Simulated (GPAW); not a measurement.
Crystal: HfC.

```xyz
2
Lattice="0.0000 2.3250 2.3250 2.3250 0.0000 2.3250 2.3250 2.3250 0.0000" Properties=species:S:1:pos:R:3 pbc="T T T"
Hf    2.3250    2.3250    2.3250
C     0.0000    0.0000    0.0000
```

```yaml
Program: GPAW 26.7.0
Task: relaxation of cell and atoms
Functional: PBEsol
Dispersion: D3(BJ)
Potentials_or_basis: PAW data sets generated in the run's folder for this functional
Cutoff: 800 eV
Basis: pw
k_mesh: 10 × 10 × 10
Occupations: fermi-dirac, width 0.05 eV
Spin: no spin polarisation
```

At the start: pressure -10.0 GPa; volume 12.57 Å³/atom.

**Question.** How do energy, volume and symmetry change on relaxing?

**Answer.** Over 4 steps the energy falls by 15.7 meV/atom and the volume is 12.06 Å³/atom (-4.0 %); space group Fm-3m (No. 225, to 0.05 Å).

Step by step:
```csv
step,energy change (eV),largest force (eV/Å),pressure (GPa),volume (Å³)
1,0.0000,0.0000,-10.00,25.14
2,-0.0207,0.0000,-6.11,24.72
3,-0.0314,0.0000,0.28,24.10
4,-0.0315,0.0000,-0.01,24.12
```

Final structure:
```cif
data_structure
_symmetry_space_group_name_H-M 'P 1'
_symmetry_Int_Tables_number 1
_cell_length_a 3.2433
_cell_length_b 3.2433
_cell_length_c 3.2433
_cell_angle_alpha 60.000
_cell_angle_beta 60.000
_cell_angle_gamma 60.000
_cell_volume 24.12
loop_
_atom_site_label
_atom_site_type_symbol
_atom_site_fract_x
_atom_site_fract_y
_atom_site_fract_z
_atom_site_occupancy
Hf1 Hf 0.50000 0.50000 0.50000 1
C1 C 0.00000 0.00000 0.00000 1
```

Caveat: the real-space grid changes only in steps as the cell moves; pairwise dispersion overbinds metals, which lowers pressure and volume.

Timing: the PBEsol+D3(BJ) cell relaxation behind this (2 atoms in its input) took 44 s on one thread of Intel Xeon 6975P-C (Granite Rapids). The host was shared with other jobs.
